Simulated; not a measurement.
**LiTaF₆: where the heat goes in a short trajectory**

Level of theory: DFT PBEsol, scalar-relativistic, plane waves, PAW. Settings: plane waves to 420 eV, k-mesh 2×2×2 (shifted by 0.5, 0.5, 0.5 steps), Fermi–Dirac smearing 0.02 eV. The mesh is coarse. Spin–orbit coupling is left out, which can shift energies with elements as heavy as these. No spin polarisation.

16 atoms start on the lattice sites below (V = 209.5 Å³, 1.00 times the source cell's; static pressure 0.10 GPa, largest force component 0.19 eV/Å) with velocities drawn for 200 K; constant energy, fixed cell, 51 steps of 0.75 fs.

```yaml
crystal:
  lattice:
    - [5.16934, 0.00000, 0.00000]
    - [0.00000, 2.98452, -4.52600]
    - [0.00000, 5.96904, 4.52600]
  atoms:
    - { symbol: Li, position: [0.00000, 0.00000, 0.50000] }
    - { symbol: Li, position: [0.50000, 0.50000, 0.00000] }
    - { symbol: Ta, position: [0.00000, 0.00000, 0.00000] }
    - { symbol: Ta, position: [0.50000, 0.50000, 0.50000] }
    - { symbol: F, position: [0.20214, 0.69150, 0.44753] }
    - { symbol: F, position: [0.70214, 0.19150, 0.94753] }
    - { symbol: F, position: [0.69221, 0.79715, 0.55318] }
    - { symbol: F, position: [0.19221, 0.29715, 0.05318] }
    - { symbol: F, position: [0.10565, 0.99929, 0.75532] }
    - { symbol: F, position: [0.60565, 0.49929, 0.25532] }
    - { symbol: F, position: [0.79786, 0.30850, 0.55247] }
    - { symbol: F, position: [0.29786, 0.80850, 0.05247] }
    - { symbol: F, position: [0.30779, 0.20285, 0.44682] }
    - { symbol: F, position: [0.80779, 0.70285, 0.94682] }
    - { symbol: F, position: [0.89435, 0.00071, 0.24468] }
    - { symbol: F, position: [0.39435, 0.50071, 0.74468] }
```

| t (fs) | T (K) | kinetic energy (meV/atom) | potential energy over the first frame (meV/atom) | P with the kinetic part (GPa) |
| --- | --- | --- | --- | --- |
| 0.0 | 200 | 24.2 | 0.0 | 0.31 |
| 2.2 | 199 | 24.1 | 0.2 | 0.95 |
| 4.5 | 184 | 22.3 | 1.9 | 1.67 |
| 6.8 | 159 | 19.3 | 4.9 | 2.39 |
| 9.0 | 130 | 15.7 | 8.5 | 3.04 |
| 11.2 | 103 | 12.5 | 11.7 | 3.54 |
| 13.5 | 87 | 10.5 | 13.7 | 3.81 |
| 15.8 | 84 | 10.1 | 14.1 | 3.82 |
| 18.0 | 93 | 11.2 | 13.0 | 3.59 |
| 20.2 | 109 | 13.2 | 11.1 | 3.15 |
| 22.5 | 124 | 15.1 | 9.2 | 2.56 |
| 24.8 | 134 | 16.2 | 8.0 | 1.91 |
| 27.0 | 134 | 16.2 | 8.0 | 1.26 |
| 29.2 | 124 | 15.0 | 9.3 | 0.67 |
| 31.5 | 106 | 12.9 | 11.4 | 0.19 |
| 33.8 | 86 | 10.4 | 13.8 | -0.16 |
| 36.0 | 67 | 8.2 | 16.1 | -0.36 |
| 38.2 | 54 | 6.5 | 17.7 | -0.43 |

T counts 3N − 3 degrees of freedom. Means over every step of the second half, not only the rows shown: T = 106 K, kinetic energy 12.9 meV/atom, potential energy 11.4 meV/atom, P = 1.03 GPa.

Q: Does the potential energy follow equipartition for harmonic vibrations?

A: In a harmonic crystal each vibration holds as much potential as kinetic energy on average, here 12.9 meV/atom. The run has 11.4, a ratio of 0.88. That is near one, as for a crystal vibrating about its sites. At constant energy a start from the lattice sites hands about half of the kinetic energy to the potential, so T should settle near 100 K. So short a run gives a rough mean.

Q: Split the rise of pressure into the kinetic part and the rest. Can a thermal Grüneisen parameter be estimated?

A: The program counts the kinetic part as N k_B T/V = 0.11 GPa. The pressure lies 0.93 GPa over the static one in all, so the forces add 0.82 GPa. For a harmonic mode with ω ∝ V^(−γ) and an amplitude that scales with the cell, the forces add (2γ − 2/3)U/V, which needs no equipartition; when U equals the kinetic energy K, this and the kinetic part 2K/(3V) sum to the Mie–Grüneisen γE_th/V. With U = N × 11.4 meV, γ = 1/3 + V ΔP_forces/(2U) = 3.27, for harmonic vibrations a mean over the modes weighted by their potential energy, for uniform scaling of the cell (in a layered or otherwise anisotropic crystal this differs from γ under hydrostatic pressure). Most solids fall between 1 and 3, and tetrahedral, framework and layered ones often lower; anharmonic motion and pressure swings in a cell of 16 atoms make this value uncertain by tenths or more. The mean pressure differs by 2.2 GPa between the two halves of this window, worth 7.8 in γ, so slow motion isn't averaged out and the value is a rough guess.

Wall times with 16 atoms in the input: PBEsol single point, 3.8 s; PBEsol dynamics run, 94 s. They ran on 4 threads (processor not recorded). Launch command: `dft run input.yaml --threads 4 --pin off --max-ram 5120MiB --backend cpu --events-out ev --progress --plain --runs-dir out`. This isn't a like-for-like benchmark. The program was a development build.
